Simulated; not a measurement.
**LiPd: elastic constants**

The task, for LiPd: tighten the relaxation for response calculations and get the elastic tensor.

Method: DFT PBE, scalar-relativistic, plane waves, PAW.

1 further run of the same task is left out (set aside as unsound or not needed).

## (1) The starting structure

Symmetry: P-6m2, No. 187, hexagonal system. The conventional cell has a = 2.798 Å, b = 2.798 Å, c = 4.162 Å, α = 90.00°, β = 90.00°, γ = 120.00°. Around Li (site symmetry -6m2) lie 6 Pd at 2.63 Å and 6 Li at 2.80 Å. Around Pd (site symmetry -6m2) lie 6 Li at 2.63 Å and 6 Pd at 2.80 Å.

As a file:

```
CELL_PARAMETERS angstrom
2.79823 0.00000 0.00000
-1.39912 2.42334 0.00000
0.00000 0.00000 4.16215
ATOMIC_POSITIONS crystal
Li 0.00000 0.00000 0.00000
Pd 0.33333 0.66667 0.50000
```

This cell was relaxed beforehand with the same method: volume 14.11 Å³/atom, gap on the mesh none (metal).

## (2) Tight relaxation for the response runs, with the smearing for a metal

Response runs need a geometry at rest under their own mesh and occupations; hence this stricter relaxation.

The input, input.yaml:

```yaml
crystal:
  lattice:
    - [2.7982321024, 0.0, 0.0]
    - [-1.3991160512, 2.4233400863, 0.0]
    - [0.0, 0.0, 4.1621478627]
  atoms:
    - { symbol: Li, position: [0.0, 0.0, 0.0] }
    - { symbol: Pd, position: [0.3333333333, 0.6666666667, 0.5] }
basis:
  ecutwfc: 420
kpoints:
  mp_grid: { grid: [18, 18, 10] }
hamiltonian:
  xc: pbe
scf:
  occupations: { method: fermi_dirac, width: 0.15 }
output:
  forces: true
  stress: true
  eigenvalues: true
relax:
  adjacent_minimum: "off"
  f_tol: 0.001
  max_steps: 60
  cell: { stress_tol: 0.01 }
```

Started as:

```
> dft run input.yaml --threads 1 --pin off --max-ram 2560MiB --backend cpu --events-out ev --progress --plain --runs-dir out
```

The log of the run:

```text
Warning: RAYON_NUM_THREADS=1 ignored (pool sized by the plan → 1); use --threads N
Engine: dft, x86_64-unknown-linux-gnu
Pseudopotentials: kind: paw
Pseudopotential: Li, paw, valence charge 3, recommended cutoff 420 eV (normal), Li.paw
Pseudopotential: Pd, paw, valence charge 18, recommended cutoff 420 eV (normal), Pd.paw
Functional definition: PBE
  parameter kappa = 0.804
  parameter beta = 0.06672455060314922
  exchange = pbe_x(kappa = kappa, mu = beta*pi^2/3)
  correlation = pbe_c(beta = beta)
Crystal: 2 atoms, lattice volume = 28.224 Å³
Basis set: ecut = 420 eV, 577 PW (Γ), exchange–correlation on 40×40×60 points (8 copies of the dense FFT grid, shifted against one another)
Bands: 15, of which v1, the nominal top of the filled ones, is band 11 counted from 1 (10 counted from 0)
Symmetry: 12 space group operations
Space group: P-6m2 (ITA 187), of the structure as read, at distance tolerance 3.0e-5 Å
k-points: 222 of 3240 (time reversal used)
Non-local potential: Li, projectors of the file, l = 0: 3, l = 1: 2, l = 2: 1
Non-local potential: Pd, projectors of the file, l = 0: 2, l = 1: 2, l = 2: 2, l = 3: 1
PAW form: soft (Blöchl's): semilocal exchange-correlation on the pseudo side does not see the compensation charge
PAW one-centre angular grid: Li, 110 points (default); XC on 64 Gauss nodes
PAW one-centre angular grid: Pd, 590 points (default); XC on 64 Gauss nodes
Initial density: superposition of atomic densities (neutral atoms: chi_scale 0, normalization atom), corrected by the library's trained network
Initial wavefunctions: pseudopotential atomic-orbital guess
Functional: x = pbe(κ = 0.804, μ = 0.2195149727645171), c = pbe(β = 0.06672455060314922)
SCF iter   1: F=—  HF=-7178.439615 eV  |F-HF|=—  |Δ(HF+E_count)|=         —  Δρ=1.93e-3  dr2=5.76e-4  ethr=1.77e-3  ⟨swp⟩=5.0  Hψ=17299  notcnv=0
preconditioner: auto → none  [metal: Δε(μ)=0.051 eV  Ē_g=10.141 eV  σ=0.150 eV  W_gap=0.08  n_scr=8 (ndim 8)  ℏωp=23.2 eV  f_vac=0.000  D(μ)=0.65/eV (n_scr^D=2)  sad-step TF]
SCF iter   2: F=—  HF=-7178.439773 eV  |F-HF|=—  |Δ(HF+E_count)|=   1.58e-4  Δρ=1.10e-3  dr2=1.83e-4  ethr=2.74e-6  ⟨swp⟩=1.2  Hψ=5250  notcnv=0
SCF iter   3: F=—  HF=-7178.439829 eV  |F-HF|=—  |Δ(HF+E_count)|=   5.59e-5  Δρ=2.26e-4  dr2=1.61e-5  ethr=8.73e-7  ⟨swp⟩=2.5  Hψ=5226  notcnv=0
SCF iter   4: F=—  HF=-7178.439839 eV  |F-HF|=—  |Δ(HF+E_count)|=   9.37e-6  Δρ=6.99e-5  dr2=1.62e-6  ethr=7.67e-8  ⟨swp⟩=1.0  Hψ=3383  notcnv=0
iter 5 did not close the SCF: its close was put off for the readings that it lacked (scf_convergence_deferred on its scf_iter line)
SCF iter   5: F=-7178.439838 eV  HF=-7178.439838 eV  |F-HF|=2.78e-8  |Δ(HF+E_count)|=   4.90e-8  Δρ=1.60e-5  dr2=3.32e-8  ethr=7.70e-9  ⟨swp⟩=1.2  Hψ=3453  notcnv=0
SCF iter   6: F=-7178.439838 eV  HF=-7178.439838 eV  |F-HF|=9.26e-10  |Δ(HF+E_count)|=   8.82e-9  Δρ=2.94e-6  dr2=1.61e-9  ethr=1.58e-10  ⟨swp⟩=2.0  Hψ=11677  notcnv=0
SCF 1 converged in 6 iterations: F = -7178.439838 eV  dr2 = 1.61e-9
relax step   1: F+E_penalty+E_count = -7178.43983848 eV  Δ(F+E_penalty+E_count) = +0.000e0 eV  max|allowed force component| = 3.701e-17 eV/Å  Δτ_max = 0.0000 Å  P = +0.056 GPa  Ω = 28.224 Å³  (6 SCF iters, dr2 threshold 1.00e-7 eV, accepted)
Crystal: 2 atoms, lattice volume = 28.243 Å³
Initial density: handed on by an earlier stage of this run
Initial wavefunctions: those handed on with the density
iter 1 solved again at ethr=1.28e-7 eV; its pass at ethr=3.10e-3 eV (dr2=2.69e-5 eV) is discarded
SCF iter   1: F=—  HF=-7178.439927 eV  |F-HF|=—  |Δ(HF+E_count)|=         —  Δρ=1.72e-4  dr2=7.75e-6  ethr=1.28e-7  ⟨swp⟩=2.0  Hψ=19639  notcnv=0
preconditioner: auto → none  [metal: Δε(μ)=0.045 eV  Ē_g=10.135 eV  σ=0.150 eV  W_gap=0.07  n_scr=8 (ndim 8)  ℏωp=23.2 eV  f_vac=0.000  D(μ)=0.66/eV (n_scr^D=2)]
SCF iter   2: F=—  HF=-7178.439940 eV  |F-HF|=—  |Δ(HF+E_count)|=   1.28e-5  Δρ=8.38e-5  dr2=1.79e-6  ethr=3.69e-8  ⟨swp⟩=1.0  Hψ=3330  notcnv=0
iter 3 did not close the SCF: its close was put off for the readings that it lacked (scf_convergence_deferred on its scf_iter line)
SCF iter   3: F=-7178.439940 eV  HF=-7178.439940 eV  |F-HF|=5.85e-10  |Δ(HF+E_count)|=   2.93e-7  Δρ=4.19e-6  dr2=3.15e-9  ethr=8.53e-9  ⟨swp⟩=1.0  Hψ=3341  notcnv=0
iter 4 did not close the SCF: its close was put off for the readings that it lacked (scf_convergence_deferred on its scf_iter line)
SCF iter   4: F=-7178.439940 eV  HF=-7178.439940 eV  |F-HF|=3.44e-10  |Δ(HF+E_count)|=   3.53e-9  Δρ=1.42e-6  dr2=6.15e-10  ethr=1.50e-11  ⟨swp⟩=2.0  Hψ=5430  notcnv=0
iter 5 did not close the SCF: its close was put off for the readings that it lacked (scf_convergence_deferred on its scf_iter line)
SCF iter   5: F=-7178.439940 eV  HF=-7178.439940 eV  |F-HF|=1.82e-12  |Δ(HF+E_count)|=  5.46e-12  Δρ=3.68e-7  dr2=1.64e-11  ethr=2.93e-12  ⟨swp⟩=2.4  Hψ=4549  notcnv=0
SCF iter   6: F=-7178.439940 eV  HF=-7178.439940 eV  |F-HF|=0.00e0  |Δ(HF+E_count)|=  7.28e-12  Δρ=9.06e-8  dr2=1.70e-12  ethr=1.00e-12  ⟨swp⟩=1.0  Hψ=7548  notcnv=0
SCF 2 converged in 6 iterations: F = -7178.439940 eV  dr2 = 1.70e-12
relax step   2: F+E_penalty+E_count = -7178.43993961 eV  Δ(F+E_penalty+E_count) = -1.011e-4 eV  max|allowed force component| = 1.850e-17 eV/Å  Δτ_max = 0.0000 Å  P = +0.056 GPa  Ω = 28.243 Å³  energy of the carried Pulay correction = -2.186e-6 eV  (6 SCF iters, dr2 threshold 2.00e-7 eV, accepted)
Crystal: 2 atoms, lattice volume = 28.276 Å³
iter 1 solved again at ethr=1.17e-7 eV; its pass at ethr=3.10e-3 eV (dr2=2.46e-5 eV) is discarded
SCF iter   1: F=—  HF=-7178.439930 eV  |F-HF|=—  |Δ(HF+E_count)|=         —  Δρ=2.23e-4  dr2=2.81e-5  ethr=1.17e-7  ⟨swp⟩=2.5  Hψ=19642  notcnv=0
preconditioner: auto → none  [metal: Δε(μ)=0.045 eV  Ē_g=10.128 eV  σ=0.150 eV  W_gap=0.08  n_scr=8 (ndim 8)  ℏωp=23.2 eV  f_vac=0.000  D(μ)=0.66/eV (n_scr^D=2)]
SCF iter   2: F=—  HF=-7178.439940 eV  |F-HF|=—  |Δ(HF+E_count)|=   9.99e-6  Δρ=7.67e-5  dr2=3.54e-6  ethr=1.17e-7  ⟨swp⟩=1.0  Hψ=3330  notcnv=0
SCF iter   3: F=—  HF=-7178.439939 eV  |F-HF|=—  |Δ(HF+E_count)|=   9.14e-7  Δρ=2.68e-5  dr2=2.62e-7  ethr=1.69e-8  ⟨swp⟩=1.0  Hψ=3335  notcnv=0
iter 4 did not close the SCF: its close was put off for the readings that it lacked (scf_convergence_deferred on its scf_iter line)
SCF iter   4: F=-7178.439939 eV  HF=-7178.439939 eV  |F-HF|=3.34e-10  |Δ(HF+E_count)|=   4.75e-8  Δρ=3.96e-6  dr2=2.53e-9  ethr=1.25e-9  ⟨swp⟩=2.1  Hψ=4486  notcnv=0
iter 5 did not close the SCF: its close was put off for the readings that it lacked (scf_convergence_deferred on its scf_iter line)
SCF iter   5: F=-7178.439939 eV  HF=-7178.439939 eV  |F-HF|=4.55e-11  |Δ(HF+E_count)|=  1.18e-11  Δρ=9.30e-7  dr2=9.06e-11  ethr=1.21e-11  ⟨swp⟩=2.1  Hψ=5477  notcnv=0
SCF iter   6: F=-7178.439939 eV  HF=-7178.439939 eV  |F-HF|=3.64e-12  |Δ(HF+E_count)|=  6.00e-11  Δρ=8.61e-8  dr2=2.03e-12  ethr=1.00e-12  ⟨swp⟩=1.0  Hψ=8756  notcnv=0
SCF 3 converged in 6 iterations: F = -7178.439939 eV  dr2 = 2.03e-12
relax step   3: F+E_penalty+E_count = -7178.43993906 eV  Δ(F+E_penalty+E_count) = +5.514e-7 eV  max|allowed force component| = 1.330e-17 eV/Å  Δτ_max = 0.0000 Å  P = -0.027 GPa  Ω = 28.276 Å³  energy of the carried Pulay correction = -8.786e-6 eV  (6 SCF iters, dr2 threshold 2.37e-8 eV, accepted)
Crystal: 2 atoms, lattice volume = 28.267 Å³
iter 1 solved again at ethr=1.12e-8 eV; its pass at ethr=3.10e-3 eV (dr2=2.34e-6 eV) is discarded
SCF iter   1: F=—  HF=-7178.439928 eV  |F-HF|=—  |Δ(HF+E_count)|=         —  Δρ=6.78e-5  dr2=2.49e-6  ethr=1.12e-8  ⟨swp⟩=1.0  Hψ=17164  notcnv=0
preconditioner: auto → none  [metal: Δε(μ)=0.041 eV  Ē_g=10.127 eV  σ=0.150 eV  W_gap=0.07  n_scr=8 (ndim 8)  ℏωp=23.2 eV  f_vac=0.000  D(μ)=0.66/eV (n_scr^D=2)]
SCF iter   2: F=—  HF=-7178.439942 eV  |F-HF|=—  |Δ(HF+E_count)|=   1.38e-5  Δρ=2.39e-5  dr2=3.30e-7  ethr=1.12e-8  ⟨swp⟩=1.0  Hψ=3331  notcnv=0
SCF iter   3: F=—  HF=-7178.439942 eV  |F-HF|=—  |Δ(HF+E_count)|=   6.53e-8  Δρ=4.21e-6  dr2=7.49e-9  ethr=1.57e-9  ⟨swp⟩=1.1  Hψ=3362  notcnv=0
iter 4 did not close the SCF: its close was put off for the readings that it lacked (scf_convergence_deferred on its scf_iter line)
SCF iter   4: F=-7178.439942 eV  HF=-7178.439942 eV  |F-HF|=9.09e-12  |Δ(HF+E_count)|=  2.00e-10  Δρ=8.75e-7  dr2=1.05e-10  ethr=3.57e-11  ⟨swp⟩=2.2  Hψ=4374  notcnv=0
iter 5 did not close the SCF: its close was put off for the readings that it lacked (scf_convergence_deferred on its scf_iter line)
SCF iter   5: F=-7178.439942 eV  HF=-7178.439942 eV  |F-HF|=3.64e-12  |Δ(HF+E_count)|=  3.64e-11  Δρ=1.99e-7  dr2=7.21e-12  ethr=1.00e-12  ⟨swp⟩=2.4  Hψ=5771  notcnv=0
SCF iter   6: F=-7178.439942 eV  HF=-7178.439942 eV  |F-HF|=1.82e-12  |Δ(HF+E_count)|=  1.82e-12  Δρ=2.94e-8  dr2=1.48e-13  ethr=1.00e-12  ⟨swp⟩=1.0  Hψ=7549  notcnv=0
SCF 4 converged in 6 iterations: F = -7178.439942 eV  dr2 = 1.48e-13
relax step   4: F+E_penalty+E_count = -7178.43994184 eV  Δ(F+E_penalty+E_count) = -2.775e-6 eV  max|allowed force component| = 1.908e-17 eV/Å  Δτ_max = 0.0000 Å  P = +0.001 GPa  Ω = 28.267 Å³  energy of the carried Pulay correction = -6.781e-6 eV  (6 SCF iters, dr2 threshold 2.18e-9 eV, accepted)
Initial wavefunctions: pseudopotential atomic-orbital guess (no wavefunctions were taken with the density)
iter 1 solved again at ethr=8.50e-9 eV; its pass at ethr=3.10e-3 eV (dr2=1.78e-6 eV) is discarded
SCF iter   1: F=—  HF=-7178.439906 eV  |F-HF|=—  |Δ(HF+E_count)|=         —  Δρ=1.20e-4  dr2=8.54e-8  ethr=8.50e-9  ⟨swp⟩=3.1  Hψ=25001  notcnv=0
preconditioner: auto → none  [metal: Δε(μ)=0.042 eV  Ē_g=10.127 eV  σ=0.150 eV  W_gap=0.07  n_scr=8 (ndim 8)  ℏωp=23.2 eV  f_vac=0.000  D(μ)=0.66/eV (n_scr^D=2)]
SCF iter   2: F=—  HF=-7178.439942 eV  |F-HF|=—  |Δ(HF+E_count)|=   3.61e-5  Δρ=6.03e-5  dr2=2.20e-8  ethr=4.07e-10  ⟨swp⟩=2.0  Hψ=4688  notcnv=0
SCF iter   3: F=—  HF=-7178.439950 eV  |F-HF|=—  |Δ(HF+E_count)|=   7.26e-6  Δρ=3.27e-6  dr2=2.79e-9  ethr=1.05e-10  ⟨swp⟩=1.9  Hψ=4166  notcnv=0
SCF iter   4: F=—  HF=-7178.439950 eV  |F-HF|=—  |Δ(HF+E_count)|=   2.36e-9  Δρ=9.48e-7  dr2=3.28e-10  ethr=1.33e-11  ⟨swp⟩=1.0  Hψ=3374  notcnv=0
SCF iter   5: F=—  HF=-7178.439950 eV  |F-HF|=—  |Δ(HF+E_count)|=  9.09e-12  Δρ=3.57e-7  dr2=4.73e-11  ethr=1.56e-12  ⟨swp⟩=1.0  Hψ=3335  notcnv=0
SCF iter   6: F=—  HF=-7178.439950 eV  |F-HF|=—  |Δ(HF+E_count)|=  4.55e-12  Δρ=7.36e-8  dr2=2.12e-12  ethr=2.25e-13 (applied; sched 1.00e-12)  ⟨swp⟩=1.2  Hψ=3497  notcnv=0
SCF iter   7: F=-7178.439950 eV  HF=-7178.439950 eV  |F-HF|=1.82e-12  |Δ(HF+E_count)|=  9.09e-13  Δρ=7.77e-9  dr2=2.14e-14  ethr=1.00e-12  ⟨swp⟩=4.0  Hψ=10234  notcnv=0
SCF 5 converged in 7 iterations: F = -7178.439950 eV  dr2 = 2.14e-14
relax step   5: F+E_penalty+E_count = -7178.43994953 eV  Δ(F+E_penalty+E_count) = -7.691e-6 eV  max|allowed force component| = 8.674e-18 eV/Å  Δτ_max = 0.0000 Å  P = +0.000 GPa  Ω = 28.267 Å³  stress off target by 1.63e-3 GPa  SCF on the basis re-selected at this cell (its energy is not comparable with the rows above)  (7 SCF iters)
basis re-selected at this cell: Δ(F+E_penalty+E_count) = -7.691e-6 eV, ΔP = -0.001 GPa vs the last step (what re-selecting the basis moved, of the pressure what is left beyond the Pulay correction that the steps carried, after the strain that the cell walked since its last selection, with what the two solves' SCF thresholds leave and, on support functions, any second-order correction that the steps lacked; it is no measure of the basis error at this ecutwfc). This SCF's stress stands 1.63e-3 GPa from its target on what of the cell is left free (relax.cell.stress_tol is 1.00e-2 GPa) and its largest allowed force component is 8.67e-18 eV/Å (relax.f_tol is 1.00e-3 eV/Å): within both
SCF converged after 7 iterations
Free energy (F): -7178.439950 eV
Harris-Foulkes:  -7178.439950 eV  (|F-HF|=1.82e-12)
Internal energy: -7178.391522 eV  (E = F + TS)
E sigma→0 (E₀):  -7178.415736 eV
Entropy (-TS):   -0.048428 eV (-24.214 meV/atom)
Fermi energy:    11.425472 eV
--- Per-component energies (eV) ---
  E_band       = -345.544585
  E_kinetic    = 537.638581
  E_local      = -2753.076516  (includes V_loc(G=0)·N_el)
  E_nonlocal   = 183.579266
  E_hartree    = 1127.680552
  E_xc         = -179.885223
  E_vxc        = -226.022768  (∫ρ·V_xc dr)
  E_paw        = -3771.649588  (= ΣΔE_a)
  E_vpaw       = -343.024444  (= ΣTr[D̂ρ^β])
  E_aug_tail   = 0.000202  (compensation charges beyond the density's cutoff)
  E_ewald      = -2322.678795
  E_smearing   = -0.048428  (= −TS)
  E_closure    = 0.000000  (closes the sum)
  Σ components = -7178.439950   (vs F -7178.439950, Δ=0.00e0)
--- Forces (eV/Å), atoms counted from 1 ---
  atom   1  Li     0.00000000    -0.00000000     0.00000000
  atom   2  Pd     0.00000000     0.00000000     0.00000000
  max |Σ_I F_I| component: 1.16e-17 eV/Å
--- Stress (GPa, compression-positive) ---
        0.001051       0.000000       0.000000
       -0.000000       0.001051       0.000000
        0.000000       0.000000      -0.001631
  P = ⅓ Tr σ = 0.0002 GPa (0.002 kbar)
--- Band table (eV; the first three rows and the last of 222) ---
  k-point 0: bands = ["-72.5976", "-38.3059", "-38.2009", "-38.2009", "-34.1943", "5.6522", "7.6680", "8.9447", "8.9447", "10.3652", "10.3652", "12.7148", "18.9184", "27.5824", "27.5824"]
  k-point 1: bands = ["-72.5976", "-38.3062", "-38.2009", "-38.2009", "-34.1939", "5.6931", "7.7071", "8.9460", "8.9460", "10.3605", "10.3605", "12.4027", "19.3487", "27.5944", "27.5944"]
  k-point 2: bands = ["-72.5976", "-38.3072", "-38.2008", "-38.2008", "-34.1928", "5.8011", "7.8367", "8.9494", "8.9494", "10.3481", "10.3481", "11.6601", "20.4433", "27.6093", "27.6093"]
  k-point 221: bands = ["-72.5645", "-38.3878", "-38.3867", "-38.2679", "-34.1555", "8.2529", "8.5841", "8.6523", "8.8671", "9.8332", "14.4223", "16.8911", "17.4313", "18.4655", "18.7066"]
--- Relaxed structure (4 steps of the walk, 4 accepted, 1 SCFs on fresh bases) ---
  F+E_penalty+E_count = -7178.43994953 eV   max|allowed force component| = 8.674e-18 eV/Å   (the final SCF, on the basis selected at the relaxed cell)
  cell:  # Å, volume = 28.2667 Å³
    - [2.7958156266644747, 1.8880539883190934e-33, 0.0]
    - [-1.3979078133322373, 2.4212473569889448, 0.0]
    - [0.0, 0.0, 4.175683091851609]
  atoms:
    - { symbol: Li, position: [-3.0814879110195774e-33, -2.775557561562892e-17, 0.0] }
    - { symbol: Pd, position: [0.3333333333333333, 0.6666666666666666, 0.5] }
```

It took 31 s on 1 thread of Intel Xeon Platinum 8375C at 2.90GHz (Ice Lake), shared host; peak memory 0.46 GiB.

The steps of the relaxation:

| step | E - E(step 1) (eV/cell) | largest force component (eV/Å) | pressure (GPa) | volume (Å³) |
| --- | --- | --- | --- | --- |
| 1 | 0.0000 | 0.0000 | 0.06 | 28.22 |
| 2 | -0.0001 | 0.0000 | 0.06 | 28.24 |
| 3 | -0.0001 | 0.0000 | -0.03 | 28.28 |
| 4 | -0.0001 | 0.0000 | 0.00 | 28.27 |
| 5 | -0.0001 | 0.0000 | 0.00 | 28.27 |

Step 1 is the start. Step 5 repeats the geometry before it on a plane-wave basis chosen anew for that cell, so its energy need not be comparable with the rows above.

|  | before | after | change |
| --- | --- | --- | --- |
| a (Å) | 2.798 | 2.796 | -0.1 % |
| b (Å) | 2.798 | 2.796 | -0.1 % |
| c (Å) | 4.162 | 4.176 | +0.3 % |
| volume (Å³/atom) | 14.11 | 14.13 | +0.2 % |
| shortest distance (Å) | 2.635 | 2.639 | +0.2 % |
| space group (0.01 Å) | P-6m2 | P-6m2 | same |

The run keeps the 12 symmetry operations of the start, so it could not have lowered the symmetry.

(Part 1 of 2 ends here.)
